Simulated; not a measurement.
**TlF₃: Field gradients at the nuclei**

The cell is a Materials Project structure (computed, not necessarily an observed phase), taken as it stands.

Space group Pnma (No. 62); a = 5.9332, b = 7.0065, c = 4.8001 Å.

| site | Wyckoff | site symmetry | x | y | z |
| --- | --- | --- | --- | --- | --- |
| Tl | 4c | .m. | 0.6298 | 0.7500 | 0.9598 |
| F5 | 8d | 1 | 0.1636 | 0.4333 | 0.3424 |
| F9 | 4c | .m. | 0.5337 | 0.2500 | 0.6279 |

One atom of each set is listed.

The numbers come from a DFT calculation (PBE, plane waves and PAW, scalar-relativistic, 420 eV cutoff, Γ-centred 4×4×5 k-points, Fermi–Dirac smearing 0.02 eV).

Conventions: |V_zz| ≥ |V_yy| ≥ |V_xx|, η = (V_xx − V_yy)/V_zz, C_Q = eQV_zz/h.

Problem. Give the quadrupolar parameters of the distinct sites.

Solution. 

```tsv
site	atoms	first shell	V_xx, V_yy, V_zz (10²¹ V/m²)	η	C_Q (MHz)
Tl	4	8 F at 2.15–2.42 Å	6.85, 7.78, -14.63	0.06	–
F5	8	3 Tl at 2.24–2.42 Å	4.93, 6.58, -11.51	0.14	–
F9	4	2 Tl at 2.15–2.20 Å, angle 138°; also 1 Tl at 2.98 Å	-3.21, -11.53, 14.73	0.56	–
```

At F5 V_zz stands upright on the plane through its three neighbours (within 4°). At F9 V_zz runs parallel to the line that joins its two neighbours (within 3°).

Tl, F have no stable isotope with a ground-state quadrupole moment in the table, so no C_Q is given.

At this cell the PBE pressure is 6 GPa, so with PBE the cell would grow if it were relaxed. The entry's cell may itself be off. Spin–orbit coupling is left out, which by the program's warning shifts gradients at and beside Tl by some per cent, and by up to a factor of two.

Hardware: 1 thread of AMD EPYC 7R43 64-Core Processor (Zen 3) (x86_64; 44 cores open to the job, memory cap 2.5 GiB, no GPU), a shared host with a load of 0.3 a core. Wall time 29 s, CPU time 29 s, peak memory 0.72 GiB.
